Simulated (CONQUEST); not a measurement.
# LaC2 (I4/mmm) in CONQUEST: reference runs

Aim: a first look at LaC2 with PBE, on the cell as given and on a disturbed one.

Program: CONQUEST 1.3. These are calculated values, not measurements. Logs are shortened: lines on timing, memory, paths and dates and some standing lists are left out, and cuts for length are marked.

**1. The crystal as given**

The structure is tetragonal, space group I4/mmm (No. 139). The conventional cell has a = 3.934 Å, b = 3.934 Å, c = 6.572 Å, α = 90.00°, β = 90.00°, γ = 90.00°. La (site symmetry 4/mmm) is surrounded by 10 C at 2.65 to 2.85 Å. C (site symmetry 4mm) is surrounded by 1 C at 1.27 Å.

**2. Single point, PBE**

Conquest_input reads:

```
IO.Title LaC2
IO.Coordinates coords.dat
IO.FractionalAtomicCoords T
IO.Iprint 2
IO.Iprint_init 1
General.NumberOfSpecies 2
General.PseudopotentialType hamann
AtomMove.TypeOfRun static
AtomMove.FullStress T
Grid.GridCutoff 120
DM.SolutionMethod diagon
Diag.MPMesh T
Diag.GammaCentred T
Diag.MPMeshX 7
Diag.MPMeshY 7
Diag.MPMeshZ 4
Diag.kT 0.00183747
minE.SCTolerance 1e-6
SC.MaxIters 100
IO.AtomChargeOutput T
IO.DumpChargeDensity T
IO.DumpTotPot T
%block ChemicalSpeciesLabel
1 138.910 La
2 12.010 C
%endblock
```

coords.dat reads:

```
    7.4341825743     0.0000000000     0.0000000000
    0.0000000000     7.4341825743     0.0000000000
    0.0000000000     0.0000000000    12.4192800910
6
  0.0000000000   0.0000000000   0.0000000000 1 T T T
  0.5000000000   0.5000000000   0.5000000000 1 T T T
  0.0000000000   0.0000000000   0.5970000000 2 T T T
  0.5000000000   0.5000000000   0.0970000000 2 T T T
  0.0000000000   0.0000000000   0.4030000000 2 T T T
  0.5000000000   0.5000000000   0.9030000000 2 T T T
```

Potentials or basis: PseudoDojo NC PBE, DZP, grid cutoff 120 Ha.

Run with:

```console
$ Conquest
```

Standard output:

```text
Simulation cell dimensions:     7.4342 a0 x     7.4342 a0 x    12.4193 a0

      Atomic coordinates (a0)
         Atom         X         Y         Z  Species
            1    0.0000    0.0000    0.0000        1
            2    3.7171    3.7171    6.2096        1
            3    0.0000    0.0000    7.4143        2
            4    3.7171    3.7171    1.2047        2
            5    0.0000    0.0000    5.0050        2
            6    3.7171    3.7171   11.2146        2

         Monkhorst-Pack mesh:   7 x   7 x   4 gamma-centred
        This calculation includes non-local pseudopotentials,
         with a maximum core radius of      9.40181504

    Job title: LaC2
    Job to be run: static calculation

    Ground state search:
      Support functions represented with PAO basis
      1:1 PAO to SF mapping
      Non-spin-polarised electrons
      Solving for the K matrix using diagonalisation
      Using Fermi-Dirac smearing

    Integration grid size:     40 x   40 x   64

    Integration grid spacing:  0.186 a0 x 0.186 a0 x 0.194 a0

    Number of species:  2
    --------------------------------------------------------
    |   #  mass (au)  Charge (e)  SF Rad (a0)  NSF  Label  |
    --------------------------------------------------------
    |   1    138.910      11.000        9.703   19  La     |
    |   2     12.010       4.000        6.598   13  C      |
    --------------------------------------------------------
          SCF tolerance:                 0.00000100
          SCF iterations:               100

    The functional used will be GGA PBE96

           radial cut-off to be used is taken to be max PAO cut-off radius for this species:    9.401815

           greatest ang. mom. for making density from PAOs:  2

           radial cut-off to be used is taken to be max PAO cut-off radius for this species:    6.247137

           greatest ang. mom. for making density from PAOs:  2
    Minimum blocs/proc is     1600. Maximum blocs/proc is     1600
    set_atom_dens: In set_atomic_density, electrons :      38.000000000000
 matrix_size & matrix_size_padH =           90          90

    Screened ion int: energy:     -63.620815470808 Ha

    new_SC_potl: Starting.  Tolerance:  0.10000E-05

    PulayMixSC: Starting Pulay mixing, A_up =  0.500 A_dn =  0.500
    PulayMixSC: Spin non-polarised calculation.
          Harris-Foulkes Energy            :       -94.437026629227120 Ha
          GroundState Energy (E-(1/2)TS)   :       -94.437341266704550 Ha
          Free Energy (E-TS)               :       -94.437655904181966 Ha
          DFT Total Energy                 :       -93.981642409848945 Ha
          Total number of electrons        :        37.999999999999915
    PulayMixSC: Pulay iteration     1 residual:              0.69579E-02
          Harris-Foulkes Energy            :       -94.272738079224325 Ha
          GroundState Energy (E-(1/2)TS)   :       -94.273010192853050 Ha
          Free Energy (E-TS)               :       -94.273282306481775 Ha
          DFT Total Energy                 :       -94.219363902636800 Ha
          Total number of electrons        :        38.000025415767212
    PulayMixSC: Pulay iteration     2 residual:              0.30177E-02
          Harris-Foulkes Energy            :       -94.253449397862184 Ha
          GroundState Energy (E-(1/2)TS)   :       -94.253712490605949 Ha
          Free Energy (E-TS)               :       -94.253975583349714 Ha
          DFT Total Energy                 :       -94.252162901465383 Ha
          Total number of electrons        :        38.000039145213130
    PulayMixSC: Pulay iteration     3 residual:              0.10866E-02
          Harris-Foulkes Energy            :       -94.252645363897386 Ha
          GroundState Energy (E-(1/2)TS)   :       -94.252922802793634 Ha
          Free Energy (E-TS)               :       -94.253200241689896 Ha
          DFT Total Energy                 :       -94.252318252423265 Ha
          Total number of electrons        :        38.000058006092949
    PulayMixSC: Pulay iteration     4 residual:              0.19152E-03
          Harris-Foulkes Energy            :       -94.252531720522398 Ha
          GroundState Energy (E-(1/2)TS)   :       -94.252804953046876 Ha
          Free Energy (E-TS)               :       -94.253078185571368 Ha
          DFT Total Energy                 :       -94.252525311123961 Ha
          Total number of electrons        :        38.000058646206391
    PulayMixSC: Pulay iteration     5 residual:              0.29985E-04
          Harris-Foulkes Energy            :       -94.252529020699228 Ha
          GroundState Energy (E-(1/2)TS)   :       -94.252802402840686 Ha
          Free Energy (E-TS)               :       -94.253075784982144 Ha
          DFT Total Energy                 :       -94.252528902915813 Ha
          Total number of electrons        :        38.000059219818603
    PulayMixSC: Pulay iteration     6 residual:              0.47014E-05
          Harris-Foulkes Energy            :       -94.252529324857534 Ha
          GroundState Energy (E-(1/2)TS)   :       -94.252802773038766 Ha
          Free Energy (E-TS)               :       -94.253076221219999 Ha
          DFT Total Energy                 :       -94.252529320762733 Ha
          Total number of electrons        :        38.000058164713280
    PulayMixSC: Pulay iteration     7 residual:              0.96649E-06
    PulayMixSC: Reached SCF tolerance of  0.96649E-06 after      7 iterations
      | Number of electrons      =        38.000058
      |* band energy as 2Tr[K.H] =       -26.195500296071522 Ha
      |  screened ion-ion energy =       -63.620815470808033 Ha
      |  Ha correction           =        -0.898037194307236 Ha
      |  XC correction           =        -3.538143195287056 Ha
      | GS Energy as E-(1/2)TS   =       -94.252802773038766 Ha
      | Free Energy as E-TS      =       -94.253076221219999 Ha
      |* Harris-Foulkes energy   =       -94.252529324857534 Ha
      |* DFT total energy        =       -94.252529320762733 Ha
      |  estimated accuracy      =        -0.000000004094801 Ha

    force: Forces on atoms (Ha/a0)
    force:  Atom   X              Y              Z
    force:     1  -0.0000000000  -0.0000000000  -0.0000000000
    force:     2   0.0000000000   0.0000000000   0.0000000000
    force:     3  -0.0000000000  -0.0000000000   0.0513576608
    force:     4   0.0000000000   0.0000000000   0.0513576608
    force:     5  -0.0000000000  -0.0000000000  -0.0513576608
    force:     6   0.0000000000   0.0000000000  -0.0513576608

    force: Maximum force :        0.05135766(Ha/a0) on atom         6 in z direction
    force: Force Residual:        0.04193335 Ha/a0
    force: Total stress:         -3.60917630     0.00000000     0.00000000 GPa
                             0.00000000    -3.60917630     0.00000000
                             0.00000000     0.00000000   -14.92537092
    force: Average pressure:      7.38124117 GPa

    force: Finished force
    get_E_and_F: Change in energy during last step of electronic optimisation: -0.30416E-06

    BIBLIOGRAPHY: Please consider citing the following references in the conquest.bib file

    CONQUEST:         Bowler2002pt, Miyazaki2004, Nakata2020
    Basis:            Bowler2019
    DM:               Bowler:2006xr
    Pseudopotentials: Hamann2013, Bowler2019
    XC functional:    Perdew1996
```

Wall time 1.9 min (1 thread of Intel Xeon 6975P-C (Granite Rapids), shared host); peak memory 1.2 GiB.

Results:

* Free energy: -2564.7569 eV
* Pressure: 7.4 GPa
* Largest force: 2.641 eV/Å
* Band gap on the k mesh: none (metal or under the smearing width)
* Mulliken charges: La +1.31; C -0.65 e

Forces on the atoms (eV/Å):
```
La   0.000  0.000  0.000
La   0.000  0.000  0.000
C    0.000  0.000  2.641
C    0.000  0.000  2.641
C    0.000  0.000 -2.641
C    0.000  0.000 -2.641
```

Caveat: Mulliken charges move with the basis; the box holds several primitive cells, so bands are folded and the points are those of the box's own zone; the basis of atomic orbitals isn't converged, which shifts pressures, moduli and gaps; forces of over 1 eV/Å show positions far from the minimum, so gaps and moduli don't describe the material at rest.

**3. Single point, PBE (atoms moved at random, drawn with an rms of 0.05 Å)**

Conquest_input: that of step 2 with these lines changed.

```diff
@@ -20,4 +20,2 @@
 IO.AtomChargeOutput T
-IO.DumpChargeDensity T
-IO.DumpTotPot T
 %block ChemicalSpeciesLabel
```

coords.dat reads:

```
    7.4341825743     0.0000000000     0.0000000000
    0.0000000000     7.4341825743     0.0000000000
    0.0000000000     0.0000000000    12.4192800910
6
  0.0006910000   0.9899330000   0.9986740000 1 T T T
  0.5006910000   0.4899330000   0.4986740000 1 T T T
  0.0047980000   0.9908350000   0.5946080000 2 T T T
  0.5047980000   0.4908350000   0.0946080000 2 T T T
  0.4950000000   0.5009830000   0.8987780000 2 T T T
  0.9950000000   0.0009830000   0.3987780000 2 T T T
```

Potentials or basis: PseudoDojo NC PBE, DZP, grid cutoff 120 Ha.

Run with:

```console
$ Conquest
```

Run time: 2.1 min. Hardware: 1 thread of Intel Xeon 6975P-C (Granite Rapids), shared host; peak memory 1.2 GiB.

The run converged. Its results:

```
Free energy            : -2564.7997 eV
Pressure               : 6.4 GPa
Largest force          : 1.703 eV/Å
Band gap on the k mesh : none (metal or under the smearing width)
Mulliken charges       : La +1.32; C -0.66 e
```

Forces in eV/Å, atoms in the order of the input:
```
La  -0.020  0.148 -0.127
La  -0.020  0.148 -0.127
C   -0.044 -0.024  1.702
C   -0.044 -0.024  1.702
C    0.066 -0.133 -1.577
C    0.066 -0.133 -1.577
```

Stress tensor (GPa, compression positive):
```
 3.64 -0.06  0.36
-0.06  3.72 -0.36
 0.36 -0.36 11.78
```

Levels at points of the mesh, in eV from the Fermi level:
| k point | band 15 | band 16 | band 17 | band 18 | band 19 | band 20 | band 21 | band 22 | band 23 | band 24 |
| --- | --- | --- | --- | --- | --- | --- | --- | --- | --- | --- |
| (0.00, 0.00, 0.00) | -3.45 | -3.17 | -3.17 | -2.91 | -1.07 | -0.36 | -0.36 | 0.17 | 2.30 | 2.85 |
| (0.00, 0.00, 0.50) | -3.42 | -3.42 | -2.51 | -2.51 | -0.55 | -0.55 | 1.48 | 1.48 | 1.50 | 1.50 |

Caveat: Mulliken charges move with the basis; the box holds several primitive cells, so bands are folded and the points are those of the box's own zone; the basis of atomic orbitals isn't converged, which shifts pressures, moduli and gaps.
